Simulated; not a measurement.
Bulk crystal (SnO) after relaxation:

```
Sn O
1.0
     3.80803    0.00000    0.00000
     0.00000    3.80803    0.00000
     0.00000    0.00000    4.93413
Sn O
2 2
Direct
  0.00000 0.50000 0.23247
  0.50000 0.00000 0.76753
  0.00000 0.00000 0.00000
  0.50000 0.50000 0.00000
```

Miller indices refer to the conventional cell of P4/nmm (No. 129), a = 3.808 Å, b = 3.808 Å, c = 4.934 Å, α = 90.00°, β = 90.00°, γ = 90.00°. The bulk's gap is 0.36 eV.

Consider the (001) slab of 7 planes, 9.9 Å thick with 15 Å of vacuum as cut; outer planes O (top) and O (bottom), all atoms relaxed.

Theory: DFT r2SCAN, scalar-relativistic, plane waves, PAW. Settings: cutoff 500 eV, Γ-centred mesh 9×9×1 on the computed 10-atom cell, Gaussian smearing of 0.05 eV; no spin polarisation. The cell repeats along c with a dipole correction in the vacuum.

The slab isn't stoichiometric (Sn2O3), so its surface energy depends on the chemical potentials; it is given with the excess atoms taken from the element's standard state, a limit at which the compound may itself be unstable, so the figure can be too low.

(1) Give the surface energy with the excess atoms taken from the elements.

(2) Estimate the gap of the slab on the mesh.

(3) The top two planes lie 1.147 Å apart in the bulk. How does relaxation change this?

An odd mesh misses points on the zone edge, so a gap read on it can be too wide. Gaps are read on the k points sampled, so a band crossing between them can be missed.

## Answers

(1) 0.55 J/m².

(2) 0.15 eV.

(3) The spacing becomes -0.001 Å (-100.1 %).

Cost: 5 of the runs behind this (inputs of 2 to 10 atoms) took 23 s to 11 min of wall time each (median 74 s), on one thread of Arm Neoverse V2 (where recorded). Among them: r2SCAN single point (2 runs, 4 to 10 atoms), 30 to 74 s each; r2SCAN cell relaxation (4 atoms), 1.9 min; r2SCAN relaxation (10 atoms), 11 min. The times give a sense of scale, and aren't a controlled comparison. Some hosts were shared, so the times are rough. The program was a development build.
